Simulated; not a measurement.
Theory: DFT, PBE, PAW with the program's default frozen-core files, scalar-relativistic.

Each compound is held at the geometry listed; prototypes and MP cells needn't be known phases (conventional cell, sites, settings):

FeCo: Pm-3m, a = 2.86 Å, b = 2.86 Å, c = 2.86 Å, α = 90.00°, β = 90.00°, γ = 90.00°; Fe 1b (0.500 0.500 0.500), Co 1a (0.000 0.000 0.000); COD 9004229, reported; 13×13×13 k mesh, smearing 0.05 eV, cell moment 4.5 μB from parallel starts
FeCl2: R-3m, a = 3.58 Å, b = 3.58 Å, c = 17.54 Å, α = 90.00°, β = 90.00°, γ = 120.00°; Fe 3a (0.000 0.000 0.000), Cl 6c (0.333 0.667 0.917); COD 9009128, reported, may be off; 11×11×11 k mesh, smearing 0.05 eV, cell moment 4.0 μB from parallel starts
FeRh: Pm-3m, a = 2.99 Å, b = 2.99 Å, c = 2.99 Å, α = 90.00°, β = 90.00°, γ = 90.00°; Fe 1a (0.000 0.000 0.000), Rh 1b (0.500 0.500 0.500); COD 1541194, reported; 11×11×11 k mesh, smearing 0.08 eV, cell moment 4.2 μB from parallel starts
AlFe: Pm-3m, a = 2.91 Å, b = 2.91 Å, c = 2.91 Å, α = 90.00°, β = 90.00°, γ = 90.00°; Al 1a (0.000 0.000 0.000), Fe 1b (0.500 0.500 0.500); COD 1541193, reported; 12×12×12 k mesh, smearing 0.05 eV, cell moment 0.7 μB from parallel starts
CaFeO2: P4/mmm, a = 3.89 Å, b = 3.89 Å, c = 3.35 Å, α = 90.00°, β = 90.00°, γ = 90.00°; Ca 1d (0.500 0.500 0.500), Fe 1a (0.000 0.000 0.000), O 2f (0.500 0.000 0.000); COD 4124115, reported; 9×9×10 k mesh, smearing 0.03 eV, cell moment 3.2 μB from parallel starts

Semilocal functionals give too small gaps and can close them; gaps under 0.4 eV may also close off the mesh.

The table gives the Bader charge on Fe.

| compound | charge | gap |
| --- | --- | --- |
| FeCo (Pm-3m) | +0.21 e | none |
| FeCl2 (R-3m) | +1.23 e | none |
| FeRh (Pm-3m) | +0.57 e | none |
| AlFe (Pm-3m) | -1.58 e | none |
| CaFeO2 (P4/mmm) | +1.04 e | none |

Timing: 5 timed runs behind this (inputs of 2 to 4 atoms) took 16 to 76 s of wall time each (median 25 s), on one thread (processor not recorded). The program was a development build.
